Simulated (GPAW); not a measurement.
# MoSe2 (P6_3/mmc) in GPAW: notebook, part 2 of 2

GPAW 26.7.0. The steps go on from the part before.

## 3. Equation of state, optPBE-vdW

The input, run.py:

```python
from ase.eos import EquationOfState
from ase.io import Trajectory, read
from ase.units import GPa
from gpaw import GPAW, PW

atoms = read('POSCAR')

traj = Trajectory('eos.traj', 'w')
volumes, energies = [], []
for x in [0.94, 0.96, 0.98, 1.0, 1.02, 1.04, 1.06]:
    a = atoms.copy()
    a.set_cell(atoms.cell * x**(1 / 3), scale_atoms=True)
    calc = GPAW(mode=PW(600),
                xc={'name': 'optPBE-vdW', 'backend': 'libvdwxc'},
                kpts={'size': (6, 6, 2), 'gamma': True},
                occupations={'name': 'fermi-dirac', 'width': 0.05},
                nbands=46,
                convergence={'density': 1e-05, 'energy': 1e-05},
                maxiter=150,
                txt=f'eos-{x:.2f}.txt')
    a.calc = calc
    energies.append(a.get_potential_energy(force_consistent=True))
    volumes.append(a.get_volume())
    calc.write(f'eos-{x:.2f}.gpw')
    traj.write(a)
    print(f'{x:.2f} {volumes[-1]:10.4f} A^3 {energies[-1]:14.6f} eV', flush=True)

v0, e0, B = EquationOfState(volumes, energies, eos='birchmurnaghan').fit()
print(f'V0 = {v0:.4f} A^3, E0 = {e0:.6f} eV, B0 = {B / GPa:.2f} GPa')
```

The input, POSCAR:

```
MoSe2
1.0
    3.2880000000      0.0000000000      0.0000000000
   -1.6440000000      2.8474915276      0.0000000000
    0.0000000000      0.0000000000     12.9000000000
Mo Se
2 4
Direct
    0.6666666667      0.3333333333      0.7500000000
    0.3333333333      0.6666666667      0.2500000000
    0.6666666667      0.3333333333      0.3750000000
    0.3333333333      0.6666666667      0.8750000000
    0.6666666667      0.3333333333      0.1250000000
    0.3333333333      0.6666666667      0.6250000000
```

Potentials or basis: GPAW PAW data sets (gpaw-data 1.2.1), pw.

The run is started by

```console
> OMP_NUM_THREADS=1 python run.py
```

What it wrote:

```text
__  _  _
 | _ |_)|_||  |
 |__||  | ||/\| - 26.7.0

Input parameters:
  mode=PW(ecut=600.0),
  convergence={'density': 1e-05, 'energy': 1e-05},
  kpts=MonkhorstPack(size=(6, 6, 2), gamma=True),
  maxiter=150,
  nbands=46,
  occupations=Occupations(name='fermi-dirac', width=0.05),
  xc=XC(name='optPBE-vdW', backend='libvdwxc')

Diagonalizing LCAO Hamiltonian
Converting LCAO to pw mode

        Se

           Mo

        Se

           Se

        Mo

           Se

Atoms  # Å, Bohr magnetons
|   | symbol |         x |        y |         z |    initial magnetic moments |
|---|--------|-----------|----------|-----------|-----------------------------|
| 0 |     Mo |  1.610440 | 0.929788 |  9.477496 | ( 0.0000,  0.0000,  0.0000) |
| 1 |     Mo | -0.000000 | 1.859575 |  3.159165 | ( 0.0000,  0.0000,  0.0000) |
| 2 |     Se |  1.610440 | 0.929788 |  4.738748 | ( 0.0000,  0.0000,  0.0000) |
| 3 |     Se | -0.000000 | 1.859575 | 11.057078 | ( 0.0000,  0.0000,  0.0000) |
| 4 |     Se |  1.610440 | 0.929788 |  1.579583 | ( 0.0000,  0.0000,  0.0000) |
| 5 |     Se | -0.000000 | 1.859575 |  7.897913 | ( 0.0000,  0.0000,  0.0000) |

Unit cell  # Å
| periodic |         x |        y |         z |   lengths |     angles |
|----------|-----------|----------|-----------|-----------|------------|
|      yes |  3.220879 | 0.000000 |  0.000000 |  3.220879 |  90.000000 |
|      yes | -1.610440 | 2.789363 |  0.000000 |  3.220879 |  90.000000 |
|      yes |  0.000000 | 0.000000 | 12.636661 | 12.636661 | 120.000000 |

Number of symmetries: 12
Symmetry operations  # r_c * U_cc + t_c -> r_c
|    | kind |            matrix            |
|----|------|------------------------------|
|  0 |  σ   |  1, 1, 0,  0,-1, 0,  0, 0, 1 |
|  1 |  S6  |  1, 1, 0, -1, 0, 0,  0, 0,-1 |
|  2 |  E   |  1, 0, 0,  0, 1, 0,  0, 0, 1 |
|  3 |  C2  |  1, 0, 0, -1,-1, 0,  0, 0,-1 |
|  4 |  C2  |  0, 1, 0,  1, 0, 0,  0, 0,-1 |
|  5 |  C3  |  0, 1, 0, -1,-1, 0,  0, 0, 1 |
|  6 |  S6  |  0,-1, 0,  1, 1, 0,  0, 0,-1 |
|  7 |  σ   |  0,-1, 0, -1, 0, 0,  0, 0, 1 |
|  8 |  σ   | -1, 0, 0,  1, 1, 0,  0, 0, 1 |
|  9 |  i   | -1, 0, 0,  0,-1, 0,  0, 0,-1 |
| 10 |  C3  | -1,-1, 0,  1, 0, 0,  0, 0, 1 |
| 11 |  C2  | -1,-1, 0,  0, 1, 0,  0, 0,-1 |

BZ-sampling:
  Number of BZ points: 72
  Number of IBZ points: 14

  Monkhorst-Pack size: [6, 6, 2]
  Monkhorst-Pack shift: [0.08333333333333333, 0.08333333333333333, 0.25]

K-points  # in reciprocal-cell coordinates
|     |                                coordinates |     weight |
|-----|--------------------------------------------|------------|
|   0 | (  0.00000000,   0.00000000,   0.00000000) | 0.01388889 |
|   1 | (  0.00000000,   0.00000000,   0.50000000) | 0.01388889 |
|   2 | (  0.16666667,   0.00000000,   0.00000000) | 0.08333333 |
|   3 | (  0.16666667,   0.00000000,   0.50000000) | 0.08333333 |
|   4 | (  0.33333333,  -0.16666667,   0.00000000) | 0.08333333 |
|   5 | (  0.33333333,  -0.16666667,   0.50000000) | 0.08333333 |
|   6 | (  0.33333333,   0.00000000,   0.00000000) | 0.08333333 |
|   7 | (  0.33333333,   0.00000000,   0.50000000) | 0.08333333 |
|   8 | (  0.33333333,   0.33333333,   0.00000000) | 0.02777778 |
|   9 | (  0.33333333,   0.33333333,   0.50000000) | 0.02777778 |
| ... |                                            |            |
|  13 | (  0.50000000,   0.50000000,   0.50000000) | 0.04166667 |

Plane wave coefficients: 3824
Cutoff: 600.0 eV

Spin-components: 1 (collinear spins)
Bands:           46
Projectors:      32
Spin-degeneracy: 2
Datatype:        complex128

Parallelization:
  kpt:    1
  domain: 1
  band:   1

Density:
  Valence electrons: 52.0
  Components: 1
  Grid points: [20 20 72]
  Charge: 0.0  # |e|

Potential:
  Grid points: [20 20 72]

species:
  Mo:
    name:    Molybdenum
    Z:       42.0
    valence: 14
    core:    28
    charge:  0.0  # [|e|]
    compensation charges:
      type: gauss
      rc: 0.38  # [Å]
      lmax: 2
    cutoffs:
      filter: 2.16  # [Å]
      core: 1.42  # [Å]
    projectors
    | kind |    occ | energy [eV] | rcut [Å] |
    |------|--------|-------------|----------|
    |   4s |  2.000 |     -64.307 |    1.238 |
    |   5s |  1.000 |      -4.084 |    1.238 |
    |   4p |  6.000 |     -38.491 |    1.296 |
    |   5p |  0.000 |      -1.044 |    1.296 |
    |   4d |  5.000 |      -3.754 |    1.296 |
    |    d |        |      23.458 |    1.296 |

    Using partial waves for Mo as LCAO basis

  Se:
    name:    Selenium
    Z:       34.0
    valence: 6
    core:    28
    charge:  0.0  # [|e|]
    compensation charges:
      type: gauss
      rc: 0.27  # [Å]
      lmax: 2
    cutoffs:
      filter: 1.77  # [Å]
      core: 2.67  # [Å]
    projectors
    | kind |    occ | energy [eV] | rcut [Å] |
    |------|--------|-------------|----------|
    |   4s |  2.000 |     -17.277 |    0.847 |
    |   4p |  4.000 |      -6.512 |    1.005 |
    |    s |        |       9.935 |    0.847 |
    |    p |        |      20.699 |    1.005 |
    |    d |        |       0.000 |    0.847 |

    Using partial waves for Se as LCAO basis

Reference energy: -484682.273785  # eV

eigensolver:
  PPCG
  Converge bands: occupied
  niter=2

density mixing:
  MSR1-Mixer
  Pratt-step length: 0.05
  Maximum mixing coefficient: 0.75
  Old densities: 10
  SVD Regularization: 0.005
  Good broyden scale: 1.0
  Trust region scale: 1.0
  Backstep threshold: 4.0
  History deletion threshold: 6.0
  Fourier metric: weight=20.0, sigma=0.015

occupation numbers:
  Fermi-Dirac:
    width: 0.0500  # eV

poisson solver:
  ecut: 4800.0  # eV

xc functional:
  name: vdW-optPBE with libvdwxc
  Mode: serial
  Semilocal: GGA_X_OPTPBE_VDW+LDA_C_PW with 2 nearest neighbor stencil
  Corresponding non-local functional: vdW-DF
  Local blocksize: 40 x 40 x 144
  PAW datasets: PBE

convergence criteria:
- Maximum integral of absolute [dens]ity change: 1e-05 electrons / valence electron
- Maximum [total energy] change in last 3 cyles: 1e-05 eV / valence electron
- Maximum integral of absolute [eigenst]ate change: 4e-08 eV^2 / valence electron
maximum number of iterations: 150

SCF iterations
|iter     | |      energy | eigst |  dens |
|---------|-|-------------|-------|-------|
|iter:   1| | -143.856766 | +0.49 |       |
|iter:   2| | -143.505627 | -1.45 | -1.07 |
|iter:   3| | -142.496532 | -1.46 | -1.13 |
|iter:   4| | -142.355452 | -1.99 | -1.45 |
|iter:   5| | -142.347284 | -2.76 | -1.83 |
|iter:   6| | -142.366858 | -3.09 | -2.12 |
|iter:   7| | -142.347071 | -3.67 | -2.25 |
|iter:   8| | -142.347197 | -5.18 | -2.99 |
|iter:   9| | -142.347220c| -5.78 | -3.40 |
|iter:  10| | -142.347220c| -7.31 | -4.29 |
|iter:  11| | -142.347220c| -7.85c| -4.90 |
|iter:  12| | -142.347220c| -8.29c| -5.53c|

Converged in 12 steps
Energy contributions relative to reference atoms: (reference = -484682.273785)

Energy contributions:
  Kinetic:          83.461149
  Coulomb:         -81.898430
  Zero:             -0.902285
  External:          0.000000
  Xc:             -143.007643
  Entropy:          -0.000021
  Spinorbit:         0.000000
  ----------------------------
  Free energy:    -142.347230
  Extrapolated:   -142.347220

dipole moment: (0.000024, 0.000042, 0.000189)  # |e|*Ang

Fermi level: 9.695
Eigenvalues  # (at kpt = [0.000, 0.000, 0.000])
| band index |      eig [eV] | occ [0-2] |
|------------|---------------|-----------|
|          0 |       -52.063 |     2.000 |
|        ... |               |           |
|         18 |         6.159 |     2.000 |
|         19 |         7.310 |     2.000 |
|         20 |         7.310 |     2.000 |
|         21 |         7.352 |     2.000 |
|         22 |         7.352 |     2.000 |
|         23 |         8.054 |     2.000 |
[... 8 lines left out ...]
|         32 |        12.395 |     0.000 |
|         33 |        12.395 |     0.000 |
|        ... |               |           |
|         45 |        22.401 |     0.000 |

Gap: 0.841 eV
Transition (v -> c):
  (s=0, k=0, n=25, [0.00, 0.00, 0.00]) -> (s=0, k=4, n=26, [0.33, -0.17, 0.00])
Direct/indirect transitions are different
Direct gap: 1.476 eV
Transition at: (s=0, k=8, n=25, [0.33, 0.33, 0.00])
# Writing to eos-0.94.gpw (mode='')
```

What came out:

```
Equilibrium volume                        : 21.83 Å³/atom (rough: see the caveat)
Bulk modulus at fixed shape and positions : 110 GPa (rough)
```

Energy against volume, from the lowest point:
| volume (Å³/atom) | energy (meV/atom) |
| --- | --- |
| 18.922 | 169.04 |
| 19.324 | 119.64 |
| 19.727 | 79.88 |
| 20.129 | 48.86 |
| 20.532 | 25.72 |
| 20.935 | 9.70 |
| 21.337 | 0.00 |

Caveat: the k mesh is coarse (spacing up to 0.37 Å⁻¹), so the values aren't converged; the minimum lies near or beyond the end of the volumes run; the cell was scaled at fixed shape and fractional positions, which overstates the stiffness of a crystal with free parameters, most of all of layers and chains; the PAW data sets were made with another functional, which shifts forces and pressure a little; the cell's inner coordinates are idealised or old, which leaves forces on the atoms.

## 4. Band structure, PBE, spin-orbit coupling, no magnetisation

The input, run.py:

```python
import numpy as np
from ase.dft.bandgap import bandgap
from ase.io import read, write
from ase.units import GPa
from gpaw import GPAW, PW
from gpaw.spinorbit import soc_eigenstates

atoms = read('MoSe2.xyz')

calc = GPAW(mode=PW(600),
            xc='PBE',
            kpts={'size': (6, 6, 2), 'gamma': True},
            occupations={'name': 'fermi-dirac', 'width': 0.05},
            nbands=46,
            convergence={'density': 1e-05, 'energy': 1e-05},
            maxiter=150,
            txt='gpaw.txt')
atoms.calc = calc
energy = atoms.get_potential_energy()
forces = atoms.get_forces()
stress = atoms.get_stress()
calc.write('gs.gpw')
write('result.traj', atoms)
print(f'Energy: {energy:.6f} eV')
print('Forces (eV/A):')
print(forces.round(4))
print('Stress (GPa):', (stress / GPa).round(3))
print('Fermi level:', round(calc.get_fermi_level(), 4), 'eV')
print(f'Gap: {bandgap(calc)[0]:.4f} eV, direct: {bandgap(calc, direct=True)[0]:.4f} eV')

path = atoms.cell.bandpath('GMKGALHA,LM,KH', npoints=100, eps=1e-4)
bs_calc = calc.fixed_density(kpts=path, symmetry='off', nbands=71,
                             convergence={'bands': 'CBM+6.0', 'eigenstates': 1e-6}, txt='bands.txt')
bs = bs_calc.band_structure()
bs.write('bs.json')
print(f'Gap on the path: {bandgap(bs_calc)[0]:.4f} eV')

soc = soc_eigenstates(bs_calc, theta=0, phi=0)
np.savetxt('soc_bands.dat', soc.eigenvalues(), fmt='%.4f')
mesh = soc_eigenstates('gs.gpw', theta=0, phi=0)
np.savetxt('soc_mesh.dat', mesh.eigenvalues(), fmt='%.4f')
print('Fermi level with spin-orbit coupling:', round(mesh.fermi_level, 4), 'eV')
```

The input, MoSe2.xyz:

```xyz
6
Lattice="3.2880000000 0.0000000000 0.0000000000 -1.6440000000 2.8474915276 0.0000000000 0.0000000000 0.0000000000 12.9000000000" Properties=species:S:1:pos:R:3 pbc="T T T"
Mo     1.6440000002      0.9491638424      9.6750000000
Mo    -0.0000000002      1.8983276852      3.2250000000
Se     1.6440000002      0.9491638424      4.8375000000
Se    -0.0000000002      1.8983276852     11.2875000000
Se     1.6440000002      0.9491638424      1.6125000000
Se    -0.0000000002      1.8983276852      8.0625000000
```

The run is started by

```console
> OMP_NUM_THREADS=1 python run.py
```

It converged, with:

```yaml
Free_energy: -40.3684 eV
Pressure: 8.0 GPa
Largest_force: 1.106 eV/Å
Band_gap_on_the_k_mesh: 0.85 eV, indirect (least direct gap 1.30 eV)
Band_gap_along_the_path: 0.84 eV, indirect (least direct gap 1.30 eV)
```

Forces on the atoms (eV/Å):
```
Mo   0.000  0.000  0.000
Mo   0.000  0.000  0.000
Se   0.000  0.000  1.106
Se   0.000  0.000  1.106
Se   0.000  0.000 -1.106
Se   0.000  0.000 -1.106
```

Stress tensor (GPa, compression positive):
```
 6.15  0.00  0.00
 0.00  6.15  0.00
 0.00  0.00 11.58
```

Levels at the corners of the path, in eV from the valence-band top:
| point | band 49 | band 50 | band 51 | band 52 | band 53 | band 54 | band 55 | band 56 |
| --- | --- | --- | --- | --- | --- | --- | --- | --- |
| Γ | -0.89 | -0.89 | 0.00 | 0.00 | 2.25 | 2.25 | 2.30 | 2.30 |
| M | -1.20 | -1.20 | -1.19 | -1.19 | 1.33 | 1.33 | 1.37 | 1.37 |
| K | -0.71 | -0.71 | -0.45 | -0.45 | 0.85 | 0.85 | 0.87 | 0.87 |
| Γ | -0.89 | -0.89 | 0.00 | 0.00 | 2.25 | 2.25 | 2.30 | 2.30 |
| A | -0.20 | -0.20 | -0.20 | -0.20 | 2.27 | 2.27 | 2.27 | 2.27 |
| L | -1.22 | -1.22 | -1.22 | -1.22 | 1.35 | 1.35 | 1.35 | 1.35 |
| H | -0.69 | -0.69 | -0.50 | -0.50 | 0.85 | 0.85 | 0.87 | 0.87 |
| A | -0.20 | -0.20 | -0.20 | -0.20 | 2.27 | 2.27 | 2.27 | 2.27 |
| L | -1.22 | -1.22 | -1.22 | -1.22 | 1.35 | 1.35 | 1.35 | 1.35 |
| M | -1.20 | -1.20 | -1.19 | -1.19 | 1.33 | 1.33 | 1.37 | 1.37 |
| K | -0.71 | -0.71 | -0.45 | -0.45 | 0.85 | 0.85 | 0.87 | 0.87 |
| H | -0.69 | -0.69 | -0.50 | -0.50 | 0.85 | 0.85 | 0.87 | 0.87 |

Caveat: the k mesh is coarse; spin-orbit coupling was added after a scalar SCF, so levels and gaps hold it while energy, forces, pressure and moments don't; this program's spin-orbit splittings come out too wide for heavy elements; the cell's inner coordinates are idealised or old, which leaves forces on the atoms; this functional lacks dispersion, which binds the layers, so the pressure and a relaxed spacing across them are unreliable.

## 5. Summary

| task | level | spin | band path | band points | spin axis theta (degrees) | spin axis phi (degrees) | gap on the mesh (eV) | pressure (GPa) | largest force (eV/Å) |
| --- | --- | --- | --- | --- | --- | --- | --- | --- | --- |
| band structure | r2SCAN | SOC, no magnetisation | GMKGALHA,LM,KH | 100 | 0 | 0 | 0.92 | 6.7 | 0.89 |
| equation of state | optPBE-vdW | off | - | - | - | - | - | - | - |
| band structure | PBE | SOC, no magnetisation | GMKGALHA,LM,KH | 100 | 0 | 0 | 0.85 | 8.0 | 1.11 |

Alike in all rows: potentials or basis GPAW PAW data sets (gpaw-data 1.2.1), pw; cell as given; k mesh 6 × 6 × 2; cutoff (eV) 600; smearing fermi-dirac 0.05 eV; the mesh is coarse, so values aren't converged.

Caveats: some runs use coarse meshes; the cell's inner coordinates are idealised or old, which leaves forces on the atoms; spin-orbit coupling was added after a scalar SCF, so levels and gaps hold it while energy, forces, pressure and moments don't (some runs); this program's spin-orbit splittings come out too wide for heavy elements (some runs); the PAW data sets were made with another functional, which shifts forces and pressure a little (some runs); the minimum lies near or beyond the end of the volumes run (some runs); the cell was scaled at fixed shape and fractional positions, which overstates the stiffness of a crystal with free parameters, most of all of layers and chains (some runs); this functional lacks dispersion, which binds the layers, so the pressure and a relaxed spacing across them are unreliable (some runs).

Total energies depend on the potentials used, so only differences within one code and one set of settings carry meaning.
